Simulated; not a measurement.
**How settings move the results for YP**

```xyz
2
Lattice="0.0000 2.8310 2.8310 2.8310 0.0000 2.8310 2.8310 2.8310 0.0000" Properties=species:S:1:pos:R:3 pbc="T T T"
Y     2.8310    2.8310    2.8310
P     0.0000    0.0000    0.0000
```

Atoms are numbered in the order listed.

The cell is COD entry 1537922, as deposited and not checked against the literature; nothing was relaxed.

Level of theory: DFT, PBE, all-electron LAPW, scalar-relativistic.

Numerical set-up: a Γ-centred 11×11×11 k mesh, Fermi–Dirac smearing of 0.05 eV, basis error target 1 meV/atom, no spin polarisation. One setting is then changed at a time.

```json
{"filling": "Fermi–Dirac 0.05 eV (base)", "energy at zero smearing less the base's (meV/atom)": "0.0", "P (GPa)": "0.37", "cutoff chosen (eV)": "173"}
{"filling": "tetrahedron", "energy at zero smearing less the base's (meV/atom)": "0.4", "P (GPa)": "–", "cutoff chosen (eV)": "173"}
{"filling": "cold 0.15 eV", "energy at zero smearing less the base's (meV/atom)": "0.0", "P (GPa)": "0.37", "cutoff chosen (eV)": "173"}
{"filling": "Gaussian 0.05 eV", "energy at zero smearing less the base's (meV/atom)": "0.0", "P (GPa)": "0.38", "cutoff chosen (eV)": "173"}
{"filling": "Fermi–Dirac 0.01 eV", "energy at zero smearing less the base's (meV/atom)": "0.0", "P (GPa)": "0.38", "cutoff chosen (eV)": "173"}
{"filling": "Fermi–Dirac 0.15 eV", "energy at zero smearing less the base's (meV/atom)": "0.6", "P (GPa)": "?", "cutoff chosen (eV)": "173"}
```

Question: Fill in "P (GPa)" for the row "Fermi–Dirac 0.15 eV".

Answer: 0.33.

Time and hardware: 6 timed runs behind this (inputs of 2 atoms) took 9.6 to 56 s of wall time each (median 11 s), on one thread (processor not recorded). The program was a development build.
